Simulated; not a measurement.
A plane-wave DFT run (scalar-relativistic PAW potentials unless the input names others): input and command.

```yaml
crystal:
  lattice:
    - [0.0, 2.72185119, 2.72185119]
    - [2.72185119, 0.0, 2.72185119]
    - [2.72185119, 2.72185119, 0.0]
  atoms:
    - { symbol: Si, position: [0.75, 0.75, 0.75] }
    - { symbol: Si, position: [0.5, 0.5, 0.5] }
basis:
  ecutwfc: 420
kpoints:
  mp_grid: { grid: [8, 7, 9] }
hamiltonian:
  xc: pbe
scf:
  occupations: { method: gaussian, width: 0.02 }
  max_iter: 50
output:
  forces: true
  eigenvalues: true
  stress: true
relax:
  adjacent_minimum: "off"
  f_tol: 0.005
  max_steps: 80
  cell: { stress_tol: 0.05 }
```

```bash
dft run input.yaml --threads 8 --pin off --max-ram 20480MiB --backend cpu --events-out ev --progress --plain --runs-dir out
```

Abridged log:
```
Warning: crystal.symmetry: narrowed to the stabiliser of the k-point mesh — unitary ops 48 → 2; excluded 46 operations that carry a point of the 8×7×9 mesh (shift [0, 0, 0]) off the mesh (the run samples exactly the mesh kpoints.mp_grid names, as under crystal.symmetry.detect: false, and its converged state has the mesh's symmetry, not the crystal's; ε∞, the Born charges and the force constants of a linear response (`dielectric:` by the response, `phonons.method: dfpt`) are averaged over those of the crystal's operations that the state keeps within a tolerance, where `mesh_tensors`, `unaverage ...
Basis set: ecut = 420 eV, 749 PW (Γ), exchange–correlation on 54×54×54 points (8 copies of the dense FFT grid, shifted against one another)
Bands: 8, of which v1, the nominal top of the filled ones, is band 4 counted from 1 (3 counted from 0)
Symmetry: 2 space group operations
k-points: 253 of 504
SCF iter   1: F=—  HF=-1271.614762 eV  |F-HF|=—  |Δ(HF+E_count)|=         —  Δρ=1.17e-3  dr2=3.14e-4  ethr=1.77e-3  ⟨swp⟩=6.3  Hψ=18573  notcnv=0
SCF iter   2: F=—  HF=-1271.615150 eV  |F-HF|=—  |Δ(HF+E_count)|=   3.88e-4  Δρ=4.85e-4  dr2=4.95e-5  ethr=3.92e-6  ⟨swp⟩=2.2  Hψ=5347  notcnv=0
SCF iter   3: F=—  HF=-1271.615195 eV  |F-HF|=—  |Δ(HF+E_count)|=   4.44e-5  Δρ=9.58e-5  dr2=2.33e-6  ethr=6.19e-7  ⟨swp⟩=2.0  Hψ=3037  notcnv=0
SCF iter   4: F=—  HF=-1271.615196 eV  |F-HF|=—  |Δ(HF+E_count)|=   1.49e-6  Δρ=1.89e-5  dr2=1.07e-7  ethr=2.91e-8  ⟨swp⟩=2.0  Hψ=3036  notcnv=0
SCF iter   5: F=-1271.615196 eV  HF=-1271.615196 eV  |F-HF|=7.67e-10  |Δ(HF+E_count)|=   2.63e-8  Δρ=2.48e-6  dr2=1.13e-9  ethr=1.34e-9  ⟨swp⟩=2.0  Hψ=3037  notcnv=0
SCF iter   6: F=-1271.615196 eV  HF=-1271.615196 eV  |F-HF|=1.36e-12  |Δ(HF+E_count)|=  9.77e-10  Δρ=2.82e-7  dr2=2.01e-11  ethr=1.41e-11  ⟨swp⟩=1.1  Hψ=6207  notcnv=0
SCF 1 converged in 6 iterations: F = -1271.615196 eV  dr2 = 2.01e-11
relax step   1: F+E_penalty+E_count = -1271.61519635 eV  Δ(F+E_penalty+E_count) = +0.000e0 eV  max|allowed force component| = 7.819e-4 eV/Å  Δτ_max = 0.0000 Å  P = +1.334 GPa  Ω = 40.330 Å³  (6 SCF iters, dr2 threshold 1.00e-7 eV, accepted)
Crystal: 2 atoms, lattice volume = 40.775 Å³
Basis set: ecut = 420 eV, 821 PW (Γ), exchange–correlation on 54×54×54 points (8 copies of the dense FFT grid, shifted against one another)
Initial density: handed on by an earlier stage of this run
Initial wavefunctions: those handed on with the density
SCF iter   1: F=—  HF=-1271.617489 eV  |F-HF|=—  |Δ(HF+E_count)|=         —  Δρ=6.29e-4  dr2=2.27e-4  ethr=2.74e-6  ⟨swp⟩=2.7  Hψ=19127  notcnv=0
SCF iter   2: F=—  HF=-1271.617430 eV  |F-HF|=—  |Δ(HF+E_count)|=   5.90e-5  Δρ=2.51e-4  dr2=3.21e-5  ethr=2.74e-6  ⟨swp⟩=1.3  Hψ=2176  notcnv=0
   ...
SCF iter   4: F=-1271.617421 eV  HF=-1271.617421 eV  |F-HF|=5.45e-9  |Δ(HF+E_count)|=   2.35e-7  Δρ=2.79e-6  dr2=2.44e-9  ethr=2.50e-9  ⟨swp⟩=5.0  Hψ=10994  notcnv=0
SCF 2 converged in 4 iterations: F = -1271.617421 eV  dr2 = 2.44e-9
relax step   2: F+E_penalty+E_count = -1271.61742068 eV  Δ(F+E_penalty+E_count) = -2.224e-3 eV  max|allowed force component| = 3.434e-3 eV/Å  Δτ_max = 0.0004 Å  P = +0.316 GPa  Ω = 40.775 Å³  energy of the carried Pulay correction = -6.228e-5 eV  (4 SCF iters, dr2 threshold 2.00e-7 eV, accepted)
Crystal: 2 atoms, lattice volume = 40.916 Å³
SCF iter   1: F=—  HF=-1271.617553 eV  |F-HF|=—  |Δ(HF+E_count)|=         —  Δρ=1.98e-4  dr2=2.25e-5  ethr=2.70e-7  ⟨swp⟩=2.2  Hψ=18750  notcnv=0
SCF iter   2: F=—  HF=-1271.617543 eV  |F-HF|=—  |Δ(HF+E_count)|=   9.78e-6  Δρ=7.94e-5  dr2=3.21e-6  ethr=2.70e-7  ⟨swp⟩=1.3  Hψ=2221  notcnv=0
SCF iter   3: F=-1271.617543 eV  HF=-1271.617543 eV  |F-HF|=2.18e-8  |Δ(HF+E_count)|=   4.99e-7  Δρ=8.94e-6  dr2=2.40e-8  ethr=2.50e-9  ⟨swp⟩=3.3  Hψ=8952  notcnv=0
SCF 3 converged in 3 iterations: F = -1271.617543 eV  dr2 = 2.40e-8
relax step   3: F+E_penalty+E_count = -1271.61754299 eV  Δ(F+E_penalty+E_count) = -1.223e-4 eV  max|allowed force component| = 1.864e-3 eV/Å  Δτ_max = 0.0003 Å  P = +0.006 GPa  Ω = 40.916 Å³  energy of the carried Pulay correction = -8.185e-5 eV  (3 SCF iters, dr2 threshold 2.00e-7 eV, accepted)
Initial wavefunctions: pseudopotential atomic-orbital guess (no wavefunctions were taken with the density)
SCF iter   1: F=—  HF=-1271.617638 eV  |F-HF|=—  |Δ(HF+E_count)|=         —  Δρ=1.34e-5  dr2=2.78e-8  ethr=9.75e-8  ⟨swp⟩=3.0  Hψ=24784  notcnv=0
SCF iter   2: F=—  HF=-1271.617634 eV  |F-HF|=—  |Δ(HF+E_count)|=   3.96e-6  Δρ=6.88e-6  dr2=7.80e-9  ethr=3.47e-10  ⟨swp⟩=2.6  Hψ=3154  notcnv=0
SCF iter   3: F=—  HF=-1271.617634 eV  |F-HF|=—  |Δ(HF+E_count)|=   4.35e-8  Δρ=4.30e-7  dr2=4.59e-11  ethr=9.75e-11  ⟨swp⟩=2.0  Hψ=3028  notcnv=0
SCF iter   4: F=-1271.617634 eV  HF=-1271.617634 eV  |F-HF|=9.32e-12  |Δ(HF+E_count)|=  3.46e-11  Δρ=1.51e-7  dr2=3.67e-12  ethr=1.00e-12  ⟨swp⟩=6.0  Hψ=8340  notcnv=0
SCF 4 converged in 4 iterations: F = -1271.617634 eV  dr2 = 3.67e-12
SCF converged after 4 iterations
Free energy (F): -1271.617634 eV
Harris-Foulkes:  -1271.617634 eV  (|F-HF|=9.32e-12)
Internal energy: -1271.617634 eV  (E = F + TS)
E sigma→0 (E₀):  -1271.617634 eV
Fermi energy:    6.319977 eV
--- Forces (eV/Å), atoms counted from 1 ---
  atom   1  Si    -0.00044154    -0.00186646    -0.00005082
  atom   2  Si     0.00044154     0.00186646     0.00005082
--- Stress (GPa, compression-positive) ---
        0.012196       0.000224       0.009223
        0.000224       0.002421       0.002113
        0.009223       0.002113       0.015063
  P = ⅓ Tr σ = 0.0099 GPa (0.099 kbar)
--- Relaxed structure (3 steps of the walk, 3 accepted, 1 SCFs on fresh bases) ---
  F+E_penalty+E_count = -1271.61763377 eV   max|allowed force component| = 1.866e-3 eV/Å   (the final SCF, on the basis selected at the relaxed cell)
  cell:  # Å, volume = 40.9162 Å³
    - [0.00052142, 2.73431233, 2.73558569]
    - [2.73572489, 9.15134887e-5, 2.73601560]
    - [2.73522901, 2.73424636, 0.00058739]
  atoms:
    - { symbol: Si, position: [0.74999911, 0.75000249, 0.74999120] }
    - { symbol: Si, position: [0.50000088, 0.49999750, 0.50000879] }
```

One setting here is unusual or wrong in general: a mesh that breaks the symmetry (kpoints.mp_grid.grid: [8, 8, 8] → [8, 7, 9]). For this cell it did little harm to the result: the run converged in 17 SCF iterations over all its steps (reference: 17) with an energy at zero smearing 0.57 meV/atom below the reference's, a relaxed volume of 20.46 Å³/atom, pressure 0.01 GPa, largest force 0.002 eV/Å, gap on the mesh 0.63 eV. The program drops the symmetry operations that the mesh breaks, which leaves more k-points to solve, 253 here. A reference run from the same start on usual settings converged, and the end of its own relaxation has a relaxed volume of 20.46 Å³/atom, pressure 0.01 GPa, largest force 0.000 eV/Å, gap on the mesh 0.65 eV.

Time: 6.5 s on 8 threads of AMD EPYC (Zen 3), with other jobs on the host, peak memory 0.46 GiB.